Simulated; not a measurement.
# SiC: the equilibrium cell, part 2 of 2

Aim: relax the cell and atoms of SiC.

DFT r2SCAN, scalar-relativistic, plane waves, PAW. The steps go on from the part before.

**3. Full relaxation**

The input, input.yaml:

```yaml
crystal:
  lattice:
    - [3.07662101, 0.0, 0.0]
    - [-1.53831051, 2.66443195, 0.0]
    - [0.0, 0.0, 15.09808432]
  atoms:
    - { symbol: Si, position: [0.33333333, 0.66666667, 0.83298615] }
    - { symbol: Si, position: [0.66666667, 0.33333333, 0.33298615] }
    - { symbol: Si, position: [0.66666667, 0.33333333, 0.6665006] }
    - { symbol: Si, position: [0.33333333, 0.66666667, 0.1665006] }
    - { symbol: Si, position: [0.0, 0.0, 0.49972942] }
    - { symbol: Si, position: [0.0, 0.0, 0.99972942] }
    - { symbol: C, position: [0.0, 0.0, 0.87436641] }
    - { symbol: C, position: [0.0, 0.0, 0.37436641] }
    - { symbol: C, position: [0.33333333, 0.66666667, 0.70799678] }
    - { symbol: C, position: [0.66666667, 0.33333333, 0.20799678] }
    - { symbol: C, position: [0.66666667, 0.33333333, 0.54152164] }
    - { symbol: C, position: [0.33333333, 0.66666667, 0.04152164] }
basis:
  ecutwfc: 500
kpoints:
  mp_grid: { grid: [12, 12, 2] }
hamiltonian:
  xc: r2scan
scf:
  occupations: { method: gaussian, width: 0.02 }
output:
  forces: true
  stress: true
  eigenvalues: true
relax:
  adjacent_minimum: "off"
  f_tol: 0.005
  max_steps: 80
  cell: { stress_tol: 0.05 }
```

Command:

```
> dft run input.yaml --threads 8 --pin off --max-ram 20480MiB --backend cpu --events-out ev --progress --plain --runs-dir out
```

Output:

```text
Warning: RAYON_NUM_THREADS=8 ignored (pool sized by the plan → 8); use --threads N
Engine: dft, x86_64-unknown-linux-gnu
Pseudopotentials: kind: paw
Pseudopotential: Si, paw, valence charge 4, recommended cutoff 500 eV (meta_gga), Si.paw
Pseudopotential: C, paw, valence charge 4, recommended cutoff 500 eV (meta_gga), C.paw
Functional definition: r2SCAN
  parameter k0 = 0.174
  parameter k1 = 0.065
  parameter a1 = 4.9479
  exchange = r2scan_x(k0 = k0, k1 = k1, a1 = a1)
  correlation = r2scan_c
Crystal: 12 atoms, lattice volume = 123.766 Å³
Basis set: ecut = 500 eV, 3199 PW (Γ), exchange–correlation on 96×96×480 points (64 copies of the dense FFT grid, shifted against one another)
Bands: 36, of which v1, the nominal top of the filled ones, is band 24 counted from 1 (23 counted from 0)
Symmetry: 12 space group operations
Space group: P63mc (ITA 186), of the structure as read, at distance tolerance 5.0e-5 Å
k-points: 38 of 288
Non-local potential: Si, projectors of the file, l = 0: 2, l = 1: 2, l = 2: 2
Non-local potential: C, projectors of the file, l = 0: 2, l = 1: 2, l = 2: 1
PAW form: soft (Blöchl's): semilocal exchange-correlation on the pseudo side does not see the compensation charge
PAW frozen core: Si, regenerated for the run's functional (the file was generated under x = pbe(κ = 0.804, μ = 0.2195149727645171), c = pbe(β = 0.06672455060314922))
PAW frozen core: C, regenerated for the run's functional (the file was generated under x = pbe(κ = 0.804, μ = 0.2195149727645171), c = pbe(β = 0.06672455060314922))
PAW one-centre angular grid: Si, 302 points (default); XC on 160 Gauss nodes
PAW one-centre angular grid: C, 302 points (default); XC on 239 of its mesh's 2573 points in the sphere
Initial density: superposition of atomic densities (neutral atoms: chi_scale 0, normalization atom), corrected by the library's trained network
Initial wavefunctions: pseudopotential atomic-orbital guess
Functional: x = r2scan, c = r2scan; τ floored in thin density (d = 2e-4 eV/Å³)
SCF iter   1: F=—  HF=-5347.739293 eV  |F-HF|=—  |Δ(HF+E_count)|=         —  Δρ=5.84e-3  dr2=2.81e-2  dr2_τ=1.17e0  ethr=1.77e-3  ⟨swp⟩=7.2  Hψ=7330  notcnv=0  defer=16
preconditioner: auto → none  [insulator: Δε(μ)=2.335 eV  Ē_g=12.812 eV  σ=0.020 eV  W_gap=1.00  n_scr=10 (ndim 8)  ℏωp=23.1 eV  f_vac=0.000  D(μ)=0.00/eV (n_scr^D=0)  ε∞_Penn≈4.3]
SCF iter   2: F=—  HF=-5348.006042 eV  |F-HF|=—  |Δ(HF+E_count)|=   2.67e-1  Δρ=4.04e-3  dr2=1.10e-2  dr2_τ=2.23e-4  ethr=5.86e-5  ⟨swp⟩=3.0  Hψ=2960  notcnv=0  defer=268
SCF iter   3: F=—  HF=-5348.007597 eV  |F-HF|=—  |Δ(HF+E_count)|=   1.56e-3  Δρ=1.51e-3  dr2=8.28e-3  dr2_τ=1.99e-4  ethr=2.30e-5  ⟨swp⟩=2.6  Hψ=2225  notcnv=0  defer=268
SCF iter   4: F=—  HF=-5348.006135 eV  |F-HF|=—  |Δ(HF+E_count)|=   1.46e-3  Δρ=5.24e-4  dr2=1.06e-3  dr2_τ=2.76e-5  ethr=1.73e-5  ⟨swp⟩=2.7  Hψ=1947  notcnv=0  defer=268
SCF iter   5: F=—  HF=-5348.005936 eV  |F-HF|=—  |Δ(HF+E_count)|=   1.99e-4  Δρ=1.35e-4  dr2=1.97e-5  dr2_τ=2.91e-6  ethr=2.21e-6  ⟨swp⟩=2.1  Hψ=1710  notcnv=0  defer=268
SCF iter   6: F=—  HF=-5348.005889 eV  |F-HF|=—  |Δ(HF+E_count)|=   4.71e-5  Δρ=4.46e-5  dr2=1.02e-6  dr2_τ=6.25e-8  ethr=4.11e-8  ⟨swp⟩=2.1  Hψ=2143  notcnv=0  defer=268
SCF iter   7: F=—  HF=-5348.005890 eV  |F-HF|=—  |Δ(HF+E_count)|=   6.78e-7  Δρ=1.27e-5  dr2=2.86e-7  dr2_τ=3.22e-9  ethr=2.13e-9  ⟨swp⟩=2.3  Hψ=1849  notcnv=0  defer=268
SCF iter   8: F=-5348.005890 eV  HF=-5348.005890 eV  |F-HF|=5.70e-9  |Δ(HF+E_count)|=   7.79e-9  Δρ=5.90e-6  dr2=2.60e-8  dr2_τ=8.43e-10  ethr=2.08e-10  ⟨swp⟩=11.7  Hψ=6829  notcnv=0
SCF 1 converged in 8 iterations: F = -5348.005890 eV  dr2 = 2.60e-8
relax step   1: F+E_penalty+E_count = -5348.00588984 eV  Δ(F+E_penalty+E_count) = +0.000e0 eV  max|allowed force component| = 6.487e-3 eV/Å  Δτ_max = 0.0000 Å  P = +0.408 GPa  Ω = 123.766 Å³  (8 SCF iters, dr2 threshold 1.00e-7 eV, accepted)
Crystal: 12 atoms, lattice volume = 123.888 Å³
Initial density: handed on by an earlier stage of this run
Initial wavefunctions: those handed on with the density
iter 1 solved again at ethr=1.78e-7 eV; its pass at ethr=3.10e-3 eV (dr2=8.55e-5 eV) is discarded
SCF iter   1: F=—  HF=-5348.006099 eV  |F-HF|=—  |Δ(HF+E_count)|=         —  Δρ=2.26e-4  dr2=7.89e-5  dr2_τ=2.32e-5  ethr=1.78e-7  ⟨swp⟩=1.4  Hψ=4440  notcnv=0
preconditioner: auto → none  [insulator: Δε(μ)=2.386 eV  Ē_g=12.796 eV  σ=0.020 eV  W_gap=1.00  n_scr=10 (ndim 8)  ℏωp=23.1 eV  f_vac=0.000  D(μ)=0.00/eV (n_scr^D=0)  ε∞_Penn≈4.3]
SCF iter   2: F=—  HF=-5348.006099 eV  |F-HF|=—  |Δ(HF+E_count)|=   8.25e-7  Δρ=4.53e-5  dr2=1.94e-6  dr2_τ=1.65e-6  ethr=1.64e-7  ⟨swp⟩=2.0  Hψ=2210  notcnv=0
SCF iter   3: F=—  HF=-5348.006100 eV  |F-HF|=—  |Δ(HF+E_count)|=   6.51e-7  Δρ=2.06e-5  dr2=5.05e-7  dr2_τ=1.41e-8  ethr=9.06e-10  ⟨swp⟩=8.2  Hψ=6947  notcnv=0
SCF iter   4: F=—  HF=-5348.006100 eV  |F-HF|=—  |Δ(HF+E_count)|=   2.31e-7  Δρ=1.12e-5  dr2=7.69e-7  dr2_τ=1.41e-8  ethr=9.06e-10  ⟨swp⟩=7.2  Hψ=5885  notcnv=0
SCF iter   5: F=-5348.006100 eV  HF=-5348.006100 eV  |F-HF|=9.57e-10  |Δ(HF+E_count)|=   1.76e-7  Δρ=2.42e-6  dr2=4.49e-9  dr2_τ=2.68e-10  ethr=9.06e-10  ⟨swp⟩=3.2  Hψ=4813  notcnv=0
SCF 2 converged in 5 iterations: F = -5348.006100 eV  dr2 = 4.49e-9
relax step   2: F+E_penalty+E_count = -5348.00610019 eV  Δ(F+E_penalty+E_count) = -2.104e-4 eV  max|allowed force component| = 2.135e-3 eV/Å  Δτ_max = 0.0001 Å  P = +0.183 GPa  Ω = 123.888 Å³  energy of the carried Pulay correction = -1.579e-5 eV  (5 SCF iters, dr2 threshold 4.35e-7 eV, accepted)
Crystal: 12 atoms, lattice volume = 123.987 Å³
iter 1 solved again at ethr=1.15e-7 eV; its pass at ethr=3.10e-3 eV (dr2=5.52e-5 eV) is discarded
SCF iter   1: F=—  HF=-5348.006143 eV  |F-HF|=—  |Δ(HF+E_count)|=         —  Δρ=1.81e-4  dr2=5.08e-5  dr2_τ=1.53e-5  ethr=1.15e-7  ⟨swp⟩=1.1  Hψ=4410  notcnv=0
preconditioner: auto → none  [insulator: Δε(μ)=2.386 eV  Ē_g=12.790 eV  σ=0.020 eV  W_gap=1.00  n_scr=10 (ndim 8)  ℏωp=23.1 eV  f_vac=0.000  D(μ)=0.00/eV (n_scr^D=0)  ε∞_Penn≈4.3]
SCF iter   2: F=—  HF=-5348.006144 eV  |F-HF|=—  |Δ(HF+E_count)|=   5.41e-7  Δρ=3.52e-5  dr2=1.21e-6  dr2_τ=1.06e-6  ethr=1.06e-7  ⟨swp⟩=2.0  Hψ=2209  notcnv=0
SCF iter   3: F=—  HF=-5348.006144 eV  |F-HF|=—  |Δ(HF+E_count)|=   4.08e-7  Δρ=1.61e-5  dr2=3.05e-7  dr2_τ=7.82e-9  ethr=1.83e-10  ⟨swp⟩=8.2  Hψ=7087  notcnv=0
SCF iter   4: F=—  HF=-5348.006145 eV  |F-HF|=—  |Δ(HF+E_count)|=   1.42e-7  Δρ=8.37e-6  dr2=4.49e-7  dr2_τ=7.69e-9  ethr=1.83e-10  ⟨swp⟩=6.4  Hψ=5384  notcnv=0
SCF iter   5: F=-5348.006144 eV  HF=-5348.006144 eV  |F-HF|=6.09e-10  |Δ(HF+E_count)|=   1.05e-7  Δρ=1.95e-6  dr2=2.93e-9  dr2_τ=1.78e-10  ethr=1.83e-10  ⟨swp⟩=3.1  Hψ=4944  notcnv=0
SCF 3 converged in 5 iterations: F = -5348.006144 eV  dr2 = 2.93e-9
relax step   3: F+E_penalty+E_count = -5348.00614445 eV  Δ(F+E_penalty+E_count) = -4.426e-5 eV  max|allowed force component| = 9.612e-4 eV/Å  Δτ_max = 0.0001 Å  P = +0.000 GPa  Ω = 123.987 Å³  energy of the carried Pulay correction = -2.864e-5 eV  (5 SCF iters, dr2 threshold 8.79e-8 eV, accepted)
Initial wavefunctions: pseudopotential atomic-orbital guess (no wavefunctions were taken with the density)
iter 1 solved again at ethr=9.82e-8 eV; its pass at ethr=3.10e-3 eV (dr2=4.71e-5 eV) is discarded
SCF iter   1: F=—  HF=-5348.006212 eV  |F-HF|=—  |Δ(HF+E_count)|=         —  Δρ=3.04e-6  dr2=4.36e-9  dr2_τ=1.25e-9  ethr=9.82e-8  ⟨swp⟩=3.8  Hψ=11395  notcnv=0
eigensolver tolerance schedule: the retry pair's looser diagonalisation over-reported the residual by 10805.31 of it (diagonalisation noise at 0.52 of the residual, at the tolerance the schedule requests for it); recorded, not acted on — ethr = c·dr2/N_el stays at c = 1.0e-1
preconditioner: auto → none  [insulator: Δε(μ)=2.388 eV  Ē_g=12.791 eV  σ=0.020 eV  W_gap=1.00  n_scr=10 (ndim 8)  ℏωp=23.1 eV  f_vac=0.000  D(μ)=0.00/eV (n_scr^D=0)  ε∞_Penn≈4.3]
SCF iter   2: F=—  HF=-5348.006170 eV  |F-HF|=—  |Δ(HF+E_count)|=   4.12e-5  Δρ=1.14e-6  dr2=7.51e-10  dr2_τ=1.21e-10  ethr=9.08e-12  ⟨swp⟩=3.1  Hψ=3044  notcnv=0
SCF iter   3: F=—  HF=-5348.006170 eV  |F-HF|=—  |Δ(HF+E_count)|=  8.00e-10  Δρ=6.14e-7  dr2=1.90e-10  dr2_τ=4.14e-11  ethr=1.56e-12  ⟨swp⟩=2.4  Hψ=2180  notcnv=0
SCF iter   4: F=—  HF=-5348.006170 eV  |F-HF|=—  |Δ(HF+E_count)|=  3.37e-10  Δρ=3.41e-7  dr2=1.48e-10  dr2_τ=1.36e-11  ethr=1.00e-12  ⟨swp⟩=6.4  Hψ=4915  notcnv=0
SCF iter   5: F=-5348.006170 eV  HF=-5348.006170 eV  |F-HF|=4.55e-12  |Δ(HF+E_count)|=  4.73e-11  Δρ=1.19e-7  dr2=9.10e-12  dr2_τ=1.28e-12  ethr=1.00e-12  ⟨swp⟩=4.1  Hψ=3964  notcnv=0
SCF 4 converged in 5 iterations: F = -5348.006170 eV  dr2 = 9.10e-12
relax step   4: F+E_penalty+E_count = -5348.00617040 eV  Δ(F+E_penalty+E_count) = -2.595e-5 eV  max|allowed force component| = 9.583e-4 eV/Å  Δτ_max = 0.0000 Å  P = +0.000 GPa  Ω = 123.987 Å³  stress off target by 4.27e-3 GPa  SCF on the basis re-selected at this cell (its energy is not comparable with the rows above)  (5 SCF iters)
basis re-selected at this cell: Δ(F+E_penalty+E_count) = -2.595e-5 eV, ΔP = -0.000 GPa vs the last step (what re-selecting the basis moved, of the pressure what is left beyond the Pulay correction that the steps carried, after the strain that the cell walked since its last selection, with what the two solves' SCF thresholds leave and, on support functions, any second-order correction that the steps lacked; it is no measure of the basis error at this ecutwfc). This SCF's stress stands 4.27e-3 GPa from its target on what of the cell is left free (relax.cell.stress_tol is 5.00e-2 GPa) and its largest allowed force component is 9.58e-4 eV/Å (relax.f_tol is 5.00e-3 eV/Å): within both
SCF converged after 5 iterations
Free energy (F): -5348.006170 eV
Harris-Foulkes:  -5348.006170 eV  (|F-HF|=4.55e-12)
Internal energy: -5348.006170 eV  (E = F + TS)
E sigma→0 (E₀):  -5348.006170 eV
Fermi energy:    10.620020 eV
--- Per-component energies (eV) ---
  E_band       = 153.429178
  E_kinetic    = 816.322381
  E_local      = -622.911661  (includes V_loc(G=0)·N_el)
  E_nonlocal   = 302.181687
  E_hartree    = 195.595601
  E_xc         = -608.214958
  E_vxc        = -711.932673  (∫ρ·V_xc dr)
  E_paw        = -3721.741452  (= ΣΔE_a)
  E_vpaw       = -54.842480  (= ΣTr[D̂ρ^β])
  E_aug_tail   = 0.000049  (compensation charges beyond the density's cutoff)
  E_vtau       = 33.420703  (kinetic-family band-sum trace: ∫τ·v_τ [+ j·A + Jᵃ·Aᵃ] dr)
  E_ewald      = -1708.630577
  E_core_change = -0.607240  (= ΣΔE_core)
  E_smearing   = -0.000000  (= −TS)
  E_closure    = -0.000000  (closes the sum)
  Σ components = -5348.006170   (vs F -5348.006170, Δ=0.00e0)
--- Forces (eV/Å), atoms counted from 1 ---
  atom   1  Si    -0.00000000    -0.00000000    -0.00026426
  atom   2  Si     0.00000000     0.00000000    -0.00026426
  atom   3  Si     0.00000000     0.00000000     0.00023791
  atom   4  Si     0.00000000     0.00000000     0.00023791
  atom   5  Si    -0.00000000     0.00000000    -0.00095440
  atom   6  Si     0.00000000     0.00000000    -0.00095440
  atom   7  C     -0.00000000    -0.00000000     0.00007926
  atom   8  C      0.00000000     0.00000000     0.00007926
  atom   9  C      0.00000000     0.00000000     0.00032305
  atom  10  C      0.00000000    -0.00000000     0.00032305
  atom  11  C      0.00000000     0.00000000     0.00060186
  atom  12  C     -0.00000000    -0.00000000     0.00060186
  max |Σ_I F_I| component: 4.68e-5 eV/Å
--- Stress (GPa, compression-positive) ---
        0.002269      -0.000000      -0.000000
        0.000000       0.002269      -0.000000
       -0.000000      -0.000000      -0.004273
  P = ⅓ Tr σ = 0.0001 GPa (0.001 kbar)
--- Band table (eV; the first three rows and the last of 38) ---
  k-point 0: bands = ["-6.8199", "-6.2792", "-6.2426", "-4.7047", "-4.6732", "-3.1896", "0.5449", "2.9250", "2.9690", "6.8950", "6.9258", "8.2231", "8.2231", "8.4199", "8.4199", "8.5338", "8.5338", "9.0251", "9.0251", "9.1107", "9.1107", "9.3901", "9.4261", "9.4261", "15.1685", "15.3460", "15.7529", "16.2702", "16.3109", "16.6885", "16.8721", "16.8721", "17.1182", "17.1182", "17.3484", "17.4195"]
  k-point 1: bands = ["-6.6792", "-6.6792", "-5.5825", "-5.5825", "-3.7208", "-3.7208", "1.3056", "1.3056", "4.9035", "4.9035", "8.2853", "8.2853", "8.2853", "8.2853", "8.6303", "8.6303", "8.7580", "8.7580", "8.7580", "8.7580", "9.3260", "9.3260", "9.3260", "9.3260", "15.2378", "15.2378", "15.9906", "15.9906", "16.6901", "16.6901", "16.9698", "16.9698", "16.9698", "16.9698", "17.3799", "17.3799"]
  k-point 2: bands = ["-6.6948", "-6.1561", "-6.1190", "-4.5882", "-4.5566", "-3.0855", "0.6597", "3.0049", "3.0491", "6.8379", "6.8776", "7.5223", "7.8064", "7.9099", "7.9760", "8.2296", "8.3156", "8.5647", "8.6503", "8.9273", "8.9616", "8.9941", "9.3095", "9.3756", "15.4730", "15.6816", "15.9136", "16.3719", "16.5018", "16.6216", "16.7618", "16.9630", "17.1661", "17.2209", "17.3047", "17.3852"]
  k-point 37: bands = ["-2.1966", "-2.1966", "-2.0718", "-2.0718", "-2.0355", "-2.0355", "1.7237", "1.7237", "1.8892", "1.8892", "2.2900", "2.2900", "3.4349", "3.4349", "3.9898", "3.9898", "4.4214", "4.4214", "6.2590", "6.2590", "6.6882", "6.6882", "7.0781", "7.0781", "13.5322", "13.5322", "14.2478", "14.2478", "15.4266", "15.4266", "17.4130", "17.4130", "18.6994", "18.6994", "19.4590", "19.4590"]
--- Relaxed structure (3 steps of the walk, 3 accepted, 1 SCFs on fresh bases) ---
  F+E_penalty+E_count = -5348.00617040 eV   max|allowed force component| = 9.583e-4 eV/Å   (the final SCF, on the basis selected at the relaxed cell)
  cell:  # Å, volume = 123.9871 Å³
    - [3.0784702619541733, 2.888486384394165e-9, -3.938554689056107e-34]
    - [-1.5392351334785892, 2.666033450203006, 1.990729476124274e-34]
    - [-1.9327902471254157e-33, 1.215591350393343e-35, 15.106915037425013]
  atoms:
    - { symbol: Si, position: [0.3333333333333333, 0.6666666666666669, 0.8329860579117431] }
    - { symbol: Si, position: [0.6666666666666666, 0.33333333333333337, 0.33298605791174296] }
    - { symbol: Si, position: [0.6666666666666666, 0.33333333333333337, 0.6665012733955037] }
    - { symbol: Si, position: [0.3333333333333333, 0.6666666666666669, 0.1665012733955036] }
    - { symbol: Si, position: [1.0702424447954556e-34, 1.4938475791800327e-33, 0.499721836199181] }
    - { symbol: Si, position: [2.231089846353357e-34, -1.4456589479475193e-33, 0.9997218361991812] }
    - { symbol: C, position: [-1.1355008117845112e-33, 1.0119612646243027e-33, 0.8743670386916877] }
    - { symbol: C, position: [8.796480392959652e-34, -1.3010930538882604e-33, 0.3743670386916875] }
    - { symbol: C, position: [0.3333333333333333, 0.6666666666666669, 0.707996990171541] }
    - { symbol: C, position: [0.6666666666666666, 0.33333333333333337, 0.2079969901715409] }
    - { symbol: C, position: [0.6666666666666666, 0.33333333333333337, 0.5415278036303445] }
    - { symbol: C, position: [0.3333333333333333, 0.6666666666666669, 0.0415278036303443] }
```

Wall time 54 s (8 threads of AMD EPYC (Zen 3), shared host); peak memory 0.91 GiB.

The steps of the relaxation:

| step | E - E(step 1) (eV/cell) | largest force component (eV/Å) | pressure (GPa) | volume (Å³) |
| --- | --- | --- | --- | --- |
| 1 | 0.0000 | 0.0065 | 0.41 | 123.77 |
| 2 | -0.0002 | 0.0021 | 0.18 | 123.89 |
| 3 | -0.0003 | 0.0010 | 0.00 | 123.99 |
| 4 | -0.0003 | 0.0010 | 0.00 | 123.99 |

Step 1 is the start. Step 4 repeats the geometry before it on a plane-wave basis chosen anew for that cell, so its energy need not be comparable with the rows above.

|  | before | after | change |
| --- | --- | --- | --- |
| a (Å) | 3.077 | 3.078 | +0.1 % |
| b (Å) | 3.077 | 3.078 | +0.1 % |
| c (Å) | 15.098 | 15.107 | +0.1 % |
| volume (Å³/atom) | 10.31 | 10.33 | +0.2 % |
| shortest distance (Å) | 1.883 | 1.884 | +0.1 % |
| space group (0.01 Å) | P6_3mc | P6_3mc | same |

The run keeps the 12 symmetry operations of the start, so it could not have lowered the symmetry.

**4. What came out**

What follows sums up all 2 parts.

```
                                                               quantity                                                                        value
                                                           relaxed cell  a = 3.078 Å, b = 3.078 Å, c = 15.107 Å, α = 90.00°, β = 90.00°, γ = 120.00°
                                                   space group (0.01 Å)                                                             P6_3mc (No. 186)
                                                                 volume                                                                10.33 Å³/atom
formation energy (elements from runs with the same settings, not shown)                                                                -0.30 eV/atom
                                         energy, smearing taken to zero                                                            -445.6672 eV/atom
                                                        gap on the mesh                                                                      2.39 eV
                                                     remaining pressure                                                                     0.00 GPa
```

**Reading.** Relaxation left the volume within 0.5 % of the start. Measured lattice constant a of SiC: 3.0806 Å (300 K; a printed reference work, textbook). This calculation gives 3.078 Å (-0.1 %). A measured lattice constant c of SiC is 15.1173 Å (300 K; a printed reference work, textbook); the calculated 15.107 Å misses it by -0.1 %. That is the cell relaxed with r2SCAN, without thermal expansion or zero-point motion. The mesh shows a gap of 2.39 eV. 

The gaps are Kohn-Sham values of a semilocal functional, not quasiparticle or optical gaps. Such gaps usually fall short of the measured ones.
